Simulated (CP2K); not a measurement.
SnSeS:

```xyz
3
Lattice="3.7602 0.0000 0.0000 -1.8801 3.2564 0.0000 0.0000 0.0000 6.3640" Properties=species:S:1:pos:R:3 pbc="T T T"
Sn    0.0000    2.1710    0.0487
Se    0.0000    0.0000    4.8221
S     1.8801    1.0855    1.4933
```

The cell comes from a database or a generator and needn't be the stable form of this composition.

```yaml
Program: CP2K 2026.2
Task: single point
Functional: PBE
Potentials_or_basis: POTENTIAL_UZH Sn GTH-PBE-q4, Se GTH-PBE-q6, S GTH-PBE-q6; TZVP-MOLOPT-PBE-GTH basis
Density_cutoff: 6123 eV
k_mesh: 8 × 8 × 4
Occupations: fermi-dirac, width 0.05 eV
Spin: no spin polarisation
```

On this cell: pressure 3.2 GPa; largest force 0.510 eV/Å; band gap on the k mesh 0.99 eV, indirect (least direct gap 1.38 eV).

The same run follows on a disturbed copy (atoms moved at random, drawn with an rms of 0.05 Å):

```
CELL_PARAMETERS angstrom
3.76020 0.00000 0.00000
-1.88010 3.25643 0.00000
0.00000 0.00000 6.36403
ATOMIC_POSITIONS crystal
Sn 0.32492 0.64884 0.00500
Se 0.00258 0.00641 0.75804
S 0.65970 0.32784 0.23482
```

Task: What changes?

Result: The energy moves by +5.7 meV/atom; pressure 3.4 GPa; largest force 0.732 eV/Å; band gap on the k mesh 0.93 eV, indirect (least direct gap 1.36 eV).

Forces in eV/Å, atoms in the order of the input:
```
Sn  -0.067  0.412  0.280
Se   0.001 -0.334 -0.651
S    0.066 -0.078  0.371
```

Stress tensor (GPa, compression positive):
```
 3.11 -0.01  0.18
-0.01  3.66  0.79
 0.18  0.79  3.41
```

Caveats: spin-orbit coupling is left out, which moves the levels of the heavy elements; the basis of atomic orbitals isn't converged, which shifts pressures, moduli and gaps; this functional lacks dispersion, which binds the layers, so the pressure and a relaxed spacing across them are unreliable (some runs).

A k mesh can miss the band edges.

Cost: of two timed runs behind this (PBE single point; inputs of 3 atoms), the shorter took 17 s of wall time and the longer 23 s, on one thread of Arm Neoverse V2. Launch command: `OMP_NUM_THREADS=1 cp2k.psmp -i snses_scf.inp -o snses_scf.out`. The hosts were shared with other jobs, which can slow a run.
